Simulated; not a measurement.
ZnO: how the energy converges with the cutoff

ZnO, P1, a = 5.554 Å, b = 5.547 Å, c = 3.223 Å, α, β, γ = 89.5°, 89.5°, 91.0°. The program: PBE, PAW, cutoff varied, Γ-centred 4×4×8 mesh on 8 atoms, Gaussian smearing 0.02 eV; no spin polarisation. Single points at one geometry with displaced atoms, the cutoff alone changed; ΔE is the energy at zero smearing over the run at 600 eV. The runs up to 350 eV lie under the cutoff recommended for these PAW datasets.

```tsv
cutoff (eV)	ΔE (meV/atom)
200	6455.54
250	1404.16
300	270.33
350	54.79
420	?
```

Task: Assume ΔE falls exponentially with the cutoff, fit y = ln ΔE against x, the cutoff in eV, to the other rows, and predict the missing value.

Result: y = 8.773, 7.247, 5.600, 4.004. Means x = 275.0, y = 6.4060; Σ(Δx)² = 12500, ΣΔxΔy = -398.9; the slope is their ratio. y = 15.18 − 0.03191 x, a factor of ten per 72 eV. At 420 eV this gives ΔE = 5.92 meV/atom. The run gave 5.15, a ratio of 1.15. The decay is steady over these rows.

This form isn't the usual stable structure of the compound.

Cost: 6 runs of about 3.1 core-minutes in all, on Intel Xeon Processor @ 2.70GHz (shared hosts).